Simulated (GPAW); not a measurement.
# In2Au (Fm-3m) in GPAW: further runs

The runs below take In2Au through band structure, with PBEsol.

Program: GPAW 26.7.0. These are calculated values, not measurements. Logs are shortened: lines on timing, memory, paths and dates and some standing lists are left out, and cuts for length are marked. The log counts tension as positive stress, the text compression.

### 1 The structure

The structure is cubic, space group Fm-3m (No. 225). The conventional cell has a = 6.502 Å, b = 6.502 Å, c = 6.502 Å, α = 90.00°, β = 90.00°, γ = 90.00°. Around Au (site symmetry m-3m) lie 8 In at 2.82 Å. In (site symmetry -43m) has 4 Au at 2.82 Å as nearest neighbours.

### 2 Band structure, PBEsol

run.py

```python
from ase import Atoms
from ase.dft.bandgap import bandgap
from ase.io import write
from ase.units import GPa
from gpaw import GPAW, PW, setup_paths

setup_paths.insert(0, '.')

atoms = Atoms(['Au', 'In', 'In'],
              cell=[[0.0, 3.251, 3.251],
                    [3.251, 0.0, 3.251],
                    [3.251, 3.251, 0.0]],
              scaled_positions=[[0.0, 0.0, 0.0],
                                [0.75, 0.75, 0.75],
                                [0.25, 0.25, 0.25]],
              pbc=True)

calc = GPAW(mode=PW(600),
            xc='PBEsol',
            kpts={'size': (7, 7, 7), 'gamma': True},
            occupations={'name': 'fermi-dirac', 'width': 0.05},
            nbands=32,
            convergence={'density': 1e-05, 'energy': 1e-05},
            maxiter=150,
            txt='gpaw.txt')
atoms.calc = calc
energy = atoms.get_potential_energy()
forces = atoms.get_forces()
stress = atoms.get_stress()
calc.write('gs.gpw')
write('result.traj', atoms)
print(f'Energy: {energy:.6f} eV')
print('Forces (eV/A):')
print(forces.round(4))
print('Stress (GPa):', (stress / GPa).round(3))
print('Fermi level:', round(calc.get_fermi_level(), 4), 'eV')
print(f'Gap: {bandgap(calc)[0]:.4f} eV, direct: {bandgap(calc, direct=True)[0]:.4f} eV')

path = atoms.cell.bandpath('GXWKGLUWLK,UX', npoints=80, eps=1e-4)
bs_calc = calc.fixed_density(kpts=path, symmetry='off', nbands=48,
                             convergence={'bands': 'CBM+6.0', 'eigenstates': 1e-6}, txt='bands.txt')
bs = bs_calc.band_structure()
bs.write('bs.json')
print(f'Gap on the path: {bandgap(bs_calc)[0]:.4f} eV')
```

Potentials or basis: PAW data sets generated in the run's folder for this functional, pw.

On the command line:

```bash
gpaw-setup -f PBEsol Au In
OMP_NUM_THREADS=1 python run.py
```

gpaw.txt:

```text
__  _  _
 | _ |_)|_||  |
 |__||  | ||/\| - 26.7.0

Input parameters:
  mode=PW(ecut=600.0),
  convergence={'density': 1e-05, 'energy': 1e-05},
  kpts=MonkhorstPack(size=(7, 7, 7), gamma=True),
  maxiter=150,
  nbands=32,
  occupations=Occupations(name='fermi-dirac', width=0.05),
  xc=XC(name='PBEsol')

Diagonalizing LCAO Hamiltonian
Converting LCAO to pw mode

                      In

            In

       Au

Atoms  # Å, Bohr magnetons
|   | symbol |        x |        y |        z |    initial magnetic moments |
|---|--------|----------|----------|----------|-----------------------------|
| 0 |     Au | 0.000000 | 0.000000 | 0.000000 | ( 0.0000,  0.0000,  0.0000) |
| 1 |     In | 4.876500 | 4.876500 | 4.876500 | ( 0.0000,  0.0000,  0.0000) |
| 2 |     In | 1.625500 | 1.625500 | 1.625500 | ( 0.0000,  0.0000,  0.0000) |

Unit cell  # Å
| periodic |        x |        y |        z |  lengths |    angles |
|----------|----------|----------|----------|----------|-----------|
|      yes | 0.000000 | 3.251000 | 3.251000 | 4.597608 | 60.000000 |
|      yes | 3.251000 | 0.000000 | 3.251000 | 4.597608 | 60.000000 |
|      yes | 3.251000 | 3.251000 | 0.000000 | 4.597608 | 60.000000 |

Number of symmetries: 48
Symmetry operations  # r_c * U_cc + t_c -> r_c
|    | kind |            matrix            |
|----|------|------------------------------|
|  0 |  σ   |  1, 0, 0,  1, 0,-1,  1,-1, 0 |
|  1 |  C2  |  1, 0, 0,  1,-1, 0,  1, 0,-1 |
|  2 |  E   |  1, 0, 0,  0, 1, 0,  0, 0, 1 |
|  3 |  σ   |  1, 0, 0,  0, 0, 1,  0, 1, 0 |
|  4 |  C4  |  1, 0,-1,  1, 0, 0,  1,-1, 0 |
|  5 |  S6  |  1, 0,-1,  1,-1, 0,  1, 0, 0 |
|  6 |  σ   |  1, 0,-1,  0, 1,-1,  0, 0,-1 |
|  7 |  C3  |  1, 0,-1,  0, 0,-1,  0, 1,-1 |
|  8 |  S6  |  1,-1, 0,  1, 0, 0,  1, 0,-1 |
|  9 |  C4  |  1,-1, 0,  1, 0,-1,  1, 0, 0 |
| 10 |  C3  |  1,-1, 0,  0,-1, 1,  0,-1, 0 |
| 11 |  σ   |  1,-1, 0,  0,-1, 0,  0,-1, 1 |
| 12 |  σ   |  0, 1, 0,  1, 0, 0,  0, 0, 1 |
| 13 |  C4  |  0, 1, 0,  0, 1,-1, -1, 1, 0 |
| 14 |  C3  |  0, 1, 0,  0, 0, 1,  1, 0, 0 |
| 15 |  S6  |  0, 1, 0, -1, 1, 0,  0, 1,-1 |
| 16 |  C2  |  0, 1,-1,  1, 0,-1,  0, 0,-1 |
| 17 |  σ   |  0, 1,-1,  0, 1, 0, -1, 1, 0 |
| 18 |  S4  |  0, 1,-1,  0, 0,-1,  1, 0,-1 |
| 19 |  C4  |  0, 1,-1, -1, 1, 0,  0, 1, 0 |
| 20 |  C3  |  0, 0, 1,  1, 0, 0,  0, 1, 0 |
| 21 |  σ   |  0, 0, 1,  0, 1, 0,  1, 0, 0 |
| 22 |  S6  |  0, 0, 1,  0,-1, 1, -1, 0, 1 |
| 23 |  C4  |  0, 0, 1, -1, 0, 1,  0,-1, 1 |
| 24 |  S4  |  0, 0,-1,  1, 0,-1,  0, 1,-1 |
| 25 |  C3  |  0, 0,-1,  0, 1,-1,  1, 0,-1 |
| 26 |  C2  |  0, 0,-1,  0,-1, 0, -1, 0, 0 |
| 27 |  S6  |  0, 0,-1, -1, 0, 0,  0,-1, 0 |
| 28 |  S4  |  0,-1, 1,  1,-1, 0,  0,-1, 0 |
| 29 |  C4  |  0,-1, 1,  0, 0, 1, -1, 0, 1 |
| 30 |  C2  |  0,-1, 1,  0,-1, 0,  1,-1, 0 |
| 31 |  σ   |  0,-1, 1, -1, 0, 1,  0, 0, 1 |
| 32 |  C3  |  0,-1, 0,  1,-1, 0,  0,-1, 1 |
| 33 |  S6  |  0,-1, 0,  0, 0,-1, -1, 0, 0 |
| 34 |  S4  |  0,-1, 0,  0,-1, 1,  1,-1, 0 |
| 35 |  C2  |  0,-1, 0, -1, 0, 0,  0, 0,-1 |
| 36 |  C2  | -1, 1, 0,  0, 1, 0,  0, 1,-1 |
| 37 |  S6  | -1, 1, 0,  0, 1,-1,  0, 1, 0 |
| 38 |  S4  | -1, 1, 0, -1, 0, 1, -1, 0, 0 |
| 39 |  C3  | -1, 1, 0, -1, 0, 0, -1, 0, 1 |
| 40 |  S6  | -1, 0, 1,  0, 0, 1,  0,-1, 1 |
| 41 |  C2  | -1, 0, 1,  0,-1, 1,  0, 0, 1 |
| 42 |  C3  | -1, 0, 1, -1, 1, 0, -1, 0, 0 |
| 43 |  S4  | -1, 0, 1, -1, 0, 0, -1, 1, 0 |
| 44 |  C2  | -1, 0, 0,  0, 0,-1,  0,-1, 0 |
| 45 |  i   | -1, 0, 0,  0,-1, 0,  0, 0,-1 |
| 46 |  σ   | -1, 0, 0, -1, 1, 0, -1, 0, 1 |
| 47 |  C2  | -1, 0, 0, -1, 0, 1, -1, 1, 0 |

BZ-sampling:
  Number of BZ points: 343
[... 72 lines left out ...]
    Z:       49.0
    valence: 13
    core:    36
    charge:  0.0  # [|e|]
    compensation charges:
      type: gauss
      rc: 0.36  # [Å]
      lmax: 2
    cutoffs:
      filter: 2.09  # [Å]
      core: 2.48  # [Å]
    projectors
    | kind |    occ | energy [eV] | rcut [Å] |
    |------|--------|-------------|----------|
    |   5s |  2.000 |      -8.248 |    1.185 |
    |   5p |  1.000 |      -2.521 |    1.244 |
    |   4d | 10.000 |     -18.596 |    1.148 |
    |    s |        |      18.964 |    1.185 |
    |    p |        |      24.691 |    1.244 |
    |    d |        |       8.615 |    1.148 |

    Using partial waves for In as LCAO basis

Reference energy: -836260.874168  # eV

eigensolver:
  PPCG
  Converge bands: occupied
  niter=2

density mixing:
  MSR1-Mixer
  Pratt-step length: 0.05
  Maximum mixing coefficient: 0.75
  Old densities: 10
  SVD Regularization: 0.005
  Good broyden scale: 1.0
  Trust region scale: 1.0
  Backstep threshold: 4.0
  History deletion threshold: 6.0
  Fourier metric: weight=20.0, sigma=0.015

occupation numbers:
  Fermi-Dirac:
    width: 0.0500  # eV

poisson solver:
  ecut: 4800.0  # eV

xc functional:
  name: PBEsol with 2 nearest neighbor stencil

convergence criteria:
- Maximum integral of absolute [dens]ity change: 1e-05 electrons / valence electron
- Maximum [total energy] change in last 3 cyles: 1e-05 eV / valence electron
- Maximum integral of absolute [eigenst]ate change: 4e-08 eV^2 / valence electron
maximum number of iterations: 150

SCF iterations
|iter     | |      energy | eigst |  dens |
|---------|-|-------------|-------|-------|
|iter:   1| |  -11.979233 | -0.05 |       |
|iter:   2| |  -11.711635 | -2.09 | -1.18 |
|iter:   3| |  -11.077085 | -1.85 | -1.23 |
|iter:   4| |  -11.049254 | -3.16 | -1.69 |
|iter:   5| |  -11.042332 | -3.67 | -2.01 |
|iter:   6| |  -11.042285 | -5.13 | -2.79 |
|iter:   7| |  -11.042292c| -5.72 | -3.29 |
|iter:   8| |  -11.042293c| -7.82c| -4.60 |
|iter:   9| |  -11.042293c| -7.68c| -4.76 |
|iter:  10| |  -11.042293c| -8.37c| -5.45c|

Converged in 10 steps
Energy contributions relative to reference atoms: (reference = -836260.874168)

Energy contributions:
  Kinetic:           9.370974
  Coulomb:          -8.891550
  Zero:              0.472334
  External:          0.000000
  Xc:              -11.987308
  Entropy:          -0.013488
  Spinorbit:         0.000000
  ----------------------------
  Free energy:     -11.049037
  Extrapolated:    -11.042293

dipole moment: (-22.720306, -22.720306, -22.720306)  # |e|*Ang

Fermi level: 7.715
Eigenvalues  # (at kpt = [0.000, 0.000, 0.000])
| band index |      eig [eV] | occ [0-2] |
|------------|---------------|-----------|
|          0 |        -7.083 |     2.000 |
|        ... |               |           |
|          8 |        -6.433 |     2.000 |
|          9 |        -6.433 |     2.000 |
|         10 |        -2.354 |     2.000 |
|         11 |         2.019 |     2.000 |
|         12 |         2.019 |     2.000 |
|         13 |         2.019 |     2.000 |
[... 8 lines left out ...]
|         22 |        11.420 |     0.000 |
|         23 |        11.873 |     0.000 |
|        ... |               |           |
|         31 |        25.284 |     0.000 |

No gap
No difference between direct/indirect transitions

Forces  # eV/Ang
|        x |        y |        z |
|----------|----------|----------|
|  0.00000 | -0.00000 | -0.00000 |  # Au   0
|  0.00000 |  0.00000 |  0.00000 |  # In   1
| -0.00000 | -0.00000 |  0.00000 |  # In   2

Stress tensor  # eV/Ang^3
|         x |         y |         z |
|-----------|-----------|-----------|
| -0.006934 |  0.000000 |  0.000000 |
|  0.000000 | -0.006934 | -0.000000 |
|  0.000000 | -0.000000 | -0.006934 |

# Writing to gs.gpw (mode='')
```

stdout:

```text
Energy: -11.042293 eV
Forces (eV/A):
[[ 0. -0. -0.]
 [ 0.  0.  0.]
 [-0. -0.  0.]]
Stress (GPa): [-1.111 -1.111 -1.111 -0.     0.     0.   ]
Fermi level: 7.715 eV
Gap: 0.0000 eV, direct: 0.0000 eV
Gap on the path: 0.0000 eV
```

Run time: 2.1 min. Hardware: 1 thread of Arm Neoverse V2, shared host; peak memory 0.41 GiB.

Results:

| Quantity | Value |
| --- | --- |
| Free energy | -11.0490 eV |
| Pressure | 1.1 GPa |
| Band gap along the path | none (metal or under the smearing width) |

Levels at the corners of the path, in eV from the Fermi level:
| point | band 15 | band 16 | band 17 | band 18 | band 19 | band 20 | band 21 | band 22 | band 23 | band 24 |
| --- | --- | --- | --- | --- | --- | --- | --- | --- | --- | --- |
| Γ | -4.84 | -4.84 | 0.32 | 3.03 | 3.03 | 3.03 | 3.70 | 3.70 | 3.70 | 4.16 |
| X | -5.00 | -4.87 | -4.29 | -1.97 | -1.97 | -0.28 | 2.37 | 8.97 | 8.97 | 10.14 |
| W | -4.99 | -4.60 | -3.96 | -3.96 | -2.21 | 3.62 | 3.62 | 5.05 | 5.72 | 8.77 |
| K | -4.97 | -4.82 | -4.37 | -3.42 | -1.22 | 1.03 | 4.38 | 6.61 | 6.72 | 7.87 |
| Γ | -4.84 | -4.84 | 0.32 | 3.03 | 3.03 | 3.03 | 3.70 | 3.70 | 3.70 | 4.16 |
| L | -4.84 | -4.84 | -4.71 | 0.81 | 0.81 | 1.75 | 2.76 | 3.58 | 3.58 | 9.07 |
| U | -4.97 | -4.82 | -4.37 | -3.42 | -1.22 | 1.03 | 4.38 | 6.61 | 6.72 | 7.87 |
| W | -4.99 | -4.60 | -3.96 | -3.96 | -2.21 | 3.62 | 3.62 | 5.05 | 5.72 | 8.77 |
| L | -4.84 | -4.84 | -4.71 | 0.81 | 0.81 | 1.75 | 2.76 | 3.58 | 3.58 | 9.07 |
| K | -4.97 | -4.82 | -4.37 | -3.42 | -1.22 | 1.03 | 4.38 | 6.61 | 6.72 | 7.87 |
| U | -4.97 | -4.82 | -4.37 | -3.42 | -1.22 | 1.03 | 4.38 | 6.61 | 6.72 | 7.87 |
| X | -5.00 | -4.87 | -4.29 | -1.97 | -1.97 | -0.28 | 2.37 | 8.97 | 8.97 | 10.14 |

Caveat: with these Cu and Au data sets, volumes or pressures lay over 1.5 % or 2 GPa off other programs in two to four cells of ten; spin-orbit coupling is left out, which moves the levels of the heavy elements.

### 3 Band structure, PBEsol, spin-orbit coupling, no magnetisation

Edit run.py of step 2 so:

```diff
@@ -1 +1,2 @@
+import numpy as np
 from ase import Atoms
@@ -5,2 +6,3 @@
 from gpaw import GPAW, PW, setup_paths
+from gpaw.spinorbit import soc_eigenstates
 
@@ -44 +46,7 @@
 print(f'Gap on the path: {bandgap(bs_calc)[0]:.4f} eV')
+
+soc = soc_eigenstates(bs_calc, theta=90, phi=45)
+np.savetxt('soc_bands.dat', soc.eigenvalues(), fmt='%.4f')
+mesh = soc_eigenstates('gs.gpw', theta=90, phi=45)
+np.savetxt('soc_mesh.dat', mesh.eigenvalues(), fmt='%.4f')
+print('Fermi level with spin-orbit coupling:', round(mesh.fermi_level, 4), 'eV')
```

Potentials or basis: PAW data sets generated in the run's folder for this functional, pw.

On the command line:

```bash
gpaw-setup -f PBEsol Au In
OMP_NUM_THREADS=1 python run.py
```

Run time: 2.1 min. Hardware: 1 thread of Arm Neoverse V2, shared host; peak memory 0.49 GiB.

The run converged. Its results:

| Property | Result |
| --- | --- |
| Free energy | -11.0490 eV |
| Pressure | 1.1 GPa |
| Band gap along the path | none (metal or under the smearing width) |

Levels at the corners of the path, in eV from the Fermi level:
| point | band 34 | band 35 | band 36 | band 37 | band 38 | band 39 | band 40 | band 41 | band 42 | band 43 |
| --- | --- | --- | --- | --- | --- | --- | --- | --- | --- | --- |
| Γ | 0.33 | 2.42 | 2.42 | 2.96 | 2.96 | 3.13 | 3.13 | 3.13 | 3.13 | 4.17 |
| X | -3.98 | -2.08 | -2.08 | -1.91 | -1.91 | -0.21 | -0.21 | 2.40 | 2.40 | 8.60 |
| W | -3.74 | -3.73 | -3.73 | -2.17 | -2.17 | 3.58 | 3.58 | 3.64 | 3.64 | 5.06 |
| K | -4.12 | -3.27 | -3.27 | -1.23 | -1.23 | 1.06 | 1.06 | 4.38 | 4.38 | 6.43 |
| Γ | 0.33 | 2.42 | 2.42 | 2.96 | 2.96 | 3.13 | 3.13 | 3.13 | 3.13 | 4.17 |
| L | -4.22 | 0.32 | 0.32 | 1.23 | 1.23 | 1.78 | 1.78 | 2.77 | 2.77 | 3.56 |
| U | -4.12 | -3.27 | -3.27 | -1.23 | -1.23 | 1.06 | 1.06 | 4.38 | 4.38 | 6.43 |
| W | -3.74 | -3.73 | -3.73 | -2.17 | -2.17 | 3.58 | 3.58 | 3.64 | 3.64 | 5.06 |
| L | -4.22 | 0.32 | 0.32 | 1.23 | 1.23 | 1.78 | 1.78 | 2.77 | 2.77 | 3.56 |
| K | -4.12 | -3.27 | -3.27 | -1.23 | -1.23 | 1.06 | 1.06 | 4.38 | 4.38 | 6.43 |
| U | -4.12 | -3.27 | -3.27 | -1.23 | -1.23 | 1.06 | 1.06 | 4.38 | 4.38 | 6.43 |
| X | -3.98 | -2.08 | -2.08 | -1.91 | -1.91 | -0.21 | -0.21 | 2.40 | 2.40 | 8.60 |

Caveat: with these Cu and Au data sets, volumes or pressures lay over 1.5 % or 2 GPa off other programs in two to four cells of ten; spin-orbit coupling was added after a scalar SCF, so levels and gaps hold it while energy, forces, pressure and moments don't; this program's spin-orbit splittings come out too wide for heavy elements.
